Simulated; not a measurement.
input.yaml

```yaml
crystal:
  lattice:
    - [3.6224811639, 0.0, 0.0]
    - [0.0, 3.6224811639, 0.0]
    - [0.0, 0.0, 27.6786840735]
  atoms:
    - { symbol: Tl, position: [0.5, 0.5, 0.2709666392] }
    - { symbol: Mg, position: [0.0, 0.0, 0.3364047423] }
    - { symbol: Tl, position: [0.5, 0.5, 0.4018428454] }
    - { symbol: Mg, position: [0.0, 0.0, 0.4672809485] }
    - { symbol: Tl, position: [0.5, 0.5, 0.5327190515] }
    - { symbol: Mg, position: [0.0, 0.0, 0.5981571546] }
    - { symbol: Tl, position: [0.5, 0.5, 0.6635952577] }
    - { symbol: Mg, position: [0.0, 0.0, 0.7290333608] }
basis:
  ecutwfc: 420
kpoints:
  mp_grid: { grid: [10, 10, 1] }
hamiltonian:
  xc: pbesol
scf:
  occupations: { method: gaussian, width: 0.1 }
output:
  forces: true
  stress: true
  eigenvalues: true
efield:
  axis: 3
  dipole_correction: true
```

It can be run as
```bash
dft run input.yaml --threads 1 --pin off --backend cpu --events-out ev --progress --plain --runs-dir out  # memory cap (--max-ram) not shown
```

Theory: DFT PBEsol, scalar-relativistic, plane waves, PAW.

From the run's log, abridged:

```
Pseudopotentials: kind: paw
Pseudopotential: Tl, paw, valence charge 13, recommended cutoff 420 eV (normal)
Pseudopotential: Mg, paw, valence charge 10, recommended cutoff 420 eV (normal)
Functional definition: PBEsol
Crystal: 8 atoms, lattice volume = 363.210 Å³
Basis set: ecut = 420 eV, 7053 PW (Γ), exchange–correlation on 50×50×384 points (8 copies of the dense FFT grid, shifted against one another)
Bands: 56, of which v1, the nominal top of the filled ones, is band 46 counted from 1 (45 counted from 0)
Symmetry: 8 space group operations
Space group: P4mm (ITA 99), of the structure as read, at distance tolerance 7.1e-5 Å
k-points: 21 of 100
Initial density: superposition of atomic densities (neutral atoms: chi_scale 0, normalization atom), corrected by the library's trained network
Initial wavefunctions: pseudopotential atomic-orbital guess
Functional: x = pbesol(κ = 0.804, μ = 0.12345679), c = pbesol(β = 0.046)
SCF iter   1: F=—  HF=-52830.497646 eV  |F-HF|=—  |Δ(HF+E_count)|=         —  Δρ=2.28e-3  dr2=1.57e-1  ethr=1.77e-3  p=0.017 e·Å  D=8.71e-3 V/Å  ΔV_dip=-0.24 eV  dr2_dipole=1.96e-2  V_vac-E_F(+/−)=3.69/3.92 eV  ⟨swp⟩=11.4  Hψ=5302  notcnv=0  defer=3
efield: sawtooth ramp at fractional position 0.9500 (placed from the atoms, in the widest stretch of the axis that holds none; the zero of the levels goes with the place), width 0.1000; the density the first Hamiltonian is built on has a dipole p = 0.017 e·Å; the dipole correction subtracts the counter field D = 8.71e-3 V/Å, which shifts the + side's vacuum level by -0.24 eV against the − side's; the planar-averaged density in the ramp window peaks in size at 6.8e-5 e/Å³
SCF iter   2: F=—  HF=-52830.481543 eV  |F-HF|=—  |Δ(HF+E_count)|=   1.61e-2  Δρ=1.05e-3  dr2=9.16e-3  ethr=1.71e-4  p=0.028 e·Å  D=1.37e-2 V/Å  ΔV_dip=-0.38 eV  dr2_dipole=2.66e-3  V_vac-E_F(+/−)=3.50/3.88 eV  ⟨swp⟩=2.5  Hψ=2211  notcnv=0  defer=61
SCF iter   3: F=—  HF=-52830.480741 eV  |F-HF|=—  |Δ(HF+E_count)|=   8.02e-4  Δρ=5.97e-4  dr2=2.86e-3  ethr=9.96e-6  p=0.028 e·Å  D=1.40e-2 V/Å  ΔV_dip=-0.39 eV  dr2_dipole=5.62e-4  V_vac-E_F(+/−)=3.48/3.87 eV  ⟨swp⟩=2.3  Hψ=1937  notcnv=0  defer=61
SCF iter   4: F=—  HF=-52830.480194 eV  |F-HF|=—  |Δ(HF+E_count)|=   5.47e-4  Δρ=1.28e-4  dr2=1.27e-4  ethr=3.11e-6  p=0.029 e·Å  D=1.43e-2 V/Å  ΔV_dip=-0.40 eV  dr2_dipole=8.61e-6  V_vac-E_F(+/−)=3.46/3.86 eV  ⟨swp⟩=2.0  Hψ=1721  notcnv=0  defer=61
SCF iter   5: F=—  HF=-52830.480173 eV  |F-HF|=—  |Δ(HF+E_count)|=   2.09e-5  Δρ=2.75e-5  dr2=8.42e-6  ethr=1.38e-7  p=0.029 e·Å  D=1.43e-2 V/Å  ΔV_dip=-0.40 eV  dr2_dipole=3.63e-6  V_vac-E_F(+/−)=3.46/3.86 eV  ⟨swp⟩=2.0  Hψ=1724  notcnv=0  defer=61
SCF iter   6: F=—  HF=-52830.480008 eV  |F-HF|=—  |Δ(HF+E_count)|=   1.66e-4  Δρ=1.05e-5  dr2=1.02e-6  ethr=9.16e-9  p=0.029 e·Å  D=1.44e-2 V/Å  ΔV_dip=-0.40 eV  dr2_dipole=7.48e-8  V_vac-E_F(+/−)=3.46/3.86 eV  ⟨swp⟩=2.0  Hψ=1690  notcnv=0  defer=61
SCF iter   7: F=-52830.480008 eV  HF=-52830.480008 eV  |F-HF|=1.88e-8  |Δ(HF+E_count)|=   1.98e-8  Δρ=3.08e-6  dr2=6.69e-8  ethr=1.09e-10  p=0.029 e·Å  D=1.44e-2 V/Å  ΔV_dip=-0.40 eV  dr2_dipole=5.12e-9  V_vac-E_F(+/−)=3.46/3.86 eV  ⟨swp⟩=12.9  Hψ=5728  notcnv=0
SCF 1 converged in 7 iterations: F = -52830.480008 eV  dr2 = 6.69e-8
SCF converged after 7 iterations
Free energy (F): -52830.480008 eV
Harris-Foulkes:  -52830.480008 eV  (|F-HF|=1.88e-8)
Internal energy: -52830.457242 eV  (E = F + TS)
E sigma→0 (E₀):  -52830.468625 eV
Entropy (-TS):   -0.022766 eV (-2.846 meV/atom)
Fermi energy:    3.146974 eV
Dipole field:    D = 0.014454 V/Å  (p = 0.029012 e·Å, saw-weighted, corrected)
Work function:   Φ+ = 3.4622 eV   Φ− = 3.8624 eV
Levels:          The Fermi level and band energies are counted from a zero that moves with the ramp; work functions are not
--- Per-component energies (eV) ---
  E_band       = -1892.381218
  E_kinetic    = 1635.797790
  E_local      = -71440.276833  (includes V_loc(G=0)·N_el)
  E_nonlocal   = 1660.610610
  E_hartree    = 34087.282486
  E_xc         = -1027.902632
  E_vxc        = -715.468483  (∫ρ·V_xc dr)
  E_paw        = -41197.727928  (= ΣΔE_a)
  E_vpaw       = -1207.753155  (= ΣTr[D̂ρ^β])
  E_aug_tail   = 0.000135  (compensation charges beyond the density's cutoff)
  E_efield     = 0.000210  (sawtooth field / dipole correction)
  E_vefield    = 0.157496  (∫n·V_field dr)
  E_ewald      = 23451.370412
  E_core_change = 0.388509  (= ΣΔE_core)
  E_smearing   = -0.022766  (= −TS)
--- Forces (eV/Å), atoms counted from 1 ---
  atom   1  Tl     0.00000000     0.00000000    -0.06333871
  atom   2  Mg     0.00000000     0.00000000     0.13011648
  atom   3  Tl     0.00000000     0.00000000    -0.00549111
  atom   4  Mg     0.00000000     0.00000000    -0.05334363
  atom   5  Tl     0.00000000     0.00000000     0.01283036
  atom   6  Mg     0.00000000     0.00000000    -0.05522358
  atom   7  Tl     0.00000000     0.00000000     0.23366514
  atom   8  Mg     0.00000000     0.00000000    -0.19920351
--- Stress (GPa, compression-positive) ---
       -0.561679       0.000000       0.000000
        0.000000      -0.561679       0.000000
        0.000000       0.000000      -0.206630
  P = ⅓ Tr σ = -0.4433 GPa (-4.433 kbar)
--- Band table (eV; the first three rows and the last of 21) ---
  k-point 0: bands = ["-73.3036", "-73.0853", "-73.0501", "-72.8909", "-40.2707", "-40.2315", "-40.2315", "-40.0278", "-40.0253", "-40.0253", "-39.9909", "-39.9909", "-39.9896", "-39.8408", "-39.8282", "-39.8282", "-8.6176", "-8.5989", "-8.5680", "-8.5662", "-8.4708", "-8.4483", "-8.3933", "-8.3618", "-8.3618", "-8.3045", "-8.3045", "-8.3013", "-8.2611", "-8.2611", "-8.2597", "-8.2473", "-8.2143", "-8.1652", "-8.1652", "-8.0864", "-6.3157", "-5.8275", "-5.0802", "-4.2625", "-1.2527", "0.0895", "1.7244", "3.3496", "4.7467", "5.7998", "5.7998", "6.3235", "6.3235", "6.4361", "6.6989", "7.0951", "7.0951", "7.4205", "7.7409", "8.0288"]
  k-point 1: bands = ["-73.3036", "-73.0852", "-73.0501", "-72.8909", "-40.2707", "-40.2319", "-40.2315", "-40.0278", "-40.0256", "-40.0253", "-39.9912", "-39.9909", "-39.9895", "-39.8408", "-39.8286", "-39.8282", "-8.5985", "-8.5789", "-8.5545", "-8.5445", "-8.4564", "-8.4282", "-8.3844", "-8.3754", "-8.3601", "-8.3236", "-8.3030", "-8.2842", "-8.2776", "-8.2726", "-8.2601", "-8.2596", "-8.2271", "-8.1793", "-8.1640", "-8.0977", "-6.1984", "-5.7123", "-4.9697", "-4.1595", "-1.1194", "0.2117", "1.8325", "3.4283", "4.3794", "4.8273", "4.9186", "5.6182", "5.9345", "6.4596", "6.5516", "6.5985", "6.9121", "7.2349", "7.8939", "8.0494"]
  k-point 2: bands = ["-73.3036", "-73.0852", "-73.0501", "-72.8909", "-40.2706", "-40.2327", "-40.2314", "-40.0277", "-40.0266", "-40.0252", "-39.9922", "-39.9908", "-39.9895", "-39.8407", "-39.8295", "-39.8281", "-8.5752", "-8.5421", "-8.5126", "-8.4858", "-8.4425", "-8.4137", "-8.3821", "-8.3719", "-8.3557", "-8.3196", "-8.3148", "-8.3061", "-8.2990", "-8.2931", "-8.2604", "-8.2556", "-8.2289", "-8.2128", "-8.1609", "-8.1268", "-5.8442", "-5.3658", "-4.6378", "-3.8491", "-0.7308", "0.5669", "2.0839", "2.3509", "3.0196", "3.6510", "3.8997", "4.6515", "5.2305", "6.3262", "6.7346", "6.8555", "6.9642", "7.2245", "7.6407", "7.8977"]
  k-point 20: bands = ["-73.3034", "-73.0850", "-73.0499", "-72.8907", "-40.2702", "-40.2347", "-40.2347", "-40.0286", "-40.0286", "-40.0272", "-39.9942", "-39.9942", "-39.9890", "-39.8402", "-39.8316", "-39.8316", "-8.6201", "-8.5931", "-8.5595", "-8.5337", "-8.5337", "-8.4560", "-8.4560", "-8.3952", "-8.3944", "-8.3944", "-8.3816", "-8.2846", "-8.2846", "-8.2675", "-8.1433", "-8.0625", "-8.0527", "-8.0366", "-8.0191", "-7.9264", "-2.1670", "-1.7713", "-1.1707", "-0.5752", "0.7514", "0.7514", "1.2788", "1.2788", "2.0583", "2.0583", "2.9871", "2.9871", "3.0820", "3.4637", "3.4792", "4.1158", "4.9093", "5.0101", "5.3712", "5.3712"]
```

The run converged.

Spin–orbit coupling is left out, which can shift energies with elements as heavy as these.

Wall-clock times: PBEsol cell relaxation (2 atoms), 15 s on one thread of Arm Neoverse V1; PBEsol single point (8 atoms), 35 s on one thread (processor not recorded). Each time covers all that its run computed. Some hosts were shared with other jobs. The program was a development build.
